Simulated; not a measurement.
## MnAu4: single point with PBE

MnAu4:

```
Au Mn
1.0
    -3.26528    3.26528    2.00106
     3.26528   -3.26528    2.00106
     3.26528    3.26528   -2.00106
Au Mn
4 1
Direct
  0.60154 0.20461 0.80616
  0.79539 0.60154 0.39693
  0.20461 0.39846 0.60307
  0.39846 0.79539 0.19384
  0.00000 0.00000 0.00000
```

The cell is a database's computed one.

| Quantity | Value |
| --- | --- |
| Program | unnamed code |
| Task | single point |
| Functional | PBE |
| Potentials or basis | built-in PAW |
| Cutoff | 420 eV (not typed: the program's choice for these potentials) |
| k mesh | 8 × 8 × 8 |
| Occupations | gaussian, width 0.015 eV |
| Spin | collinear spin, ferromagnetic start |
| Starting moments | [0.0, 0.0, 0.0, 0.0, 4.0] μB |

```yaml
Pressure: 2.0 GPa
Largest_force: 0.032 eV/Å
Band_gap_on_the_k_mesh: none (metal or under the smearing width)
Net_moment: 4.18 μB per cell
Absolute_moment: 4.53 μB per cell
Site_moments: Au +0.03; Mn +4.03 μB
```

Forces in eV/Å, atoms in the order of the input:
```
Au   0.031  0.003  0.000
Au   0.003 -0.031  0.000
Au  -0.003  0.031  0.000
Au  -0.031 -0.003  0.000
Mn   0.000  0.000  0.000
```

Levels at points of the mesh, in eV from the Fermi level:
Spin up:
```
              k point  band 45  band 46  band 47  band 48  band 49  band 50  band 51  band 52
   (0.00, 0.00, 0.00)    -1.76    -1.76     1.10     1.67     1.67     2.36     7.14     7.24
  (0.00, 0.00, -0.50)    -1.76    -1.69    -1.51     0.77     3.14     3.19     5.46     5.69
  (0.00, -0.50, 0.00)    -1.78    -1.70    -1.45    -1.01     1.46     1.55     3.17     5.36
(-0.50, -0.50, -0.50)    -1.79    -1.57    -1.57    -1.57    -1.49     1.31     6.34     9.49
```
Spin down:
```tsv
k point	band 39	band 40	band 41	band 42	band 43	band 44	band 45	band 46	band 47	band 48
(0.00, 0.00, 0.00)	-3.12	-2.16	-2.08	-1.54	0.56	1.14	1.27	1.27	1.78	1.78
(0.00, 0.00, -0.50)	-2.57	-2.52	-2.32	-2.16	0.70	0.92	0.95	1.06	1.49	1.55
(0.00, -0.50, 0.00)	-2.73	-2.46	-2.37	-1.66	-0.90	-0.76	0.97	1.14	1.34	1.64
(-0.50, -0.50, -0.50)	-2.34	-2.20	-2.20	-2.05	-1.75	-1.75	1.46	1.47	1.47	1.49
```

Wall time 27 s on 2 threads of Intel(R) Xeon(R) Platinum 8259CL CPU @ 2.50GHz (Skylake/Cascade Lake), with other jobs on the host, peak memory 0.82 GiB.

The run has no spin-orbit coupling, so splittings on Au are missing.
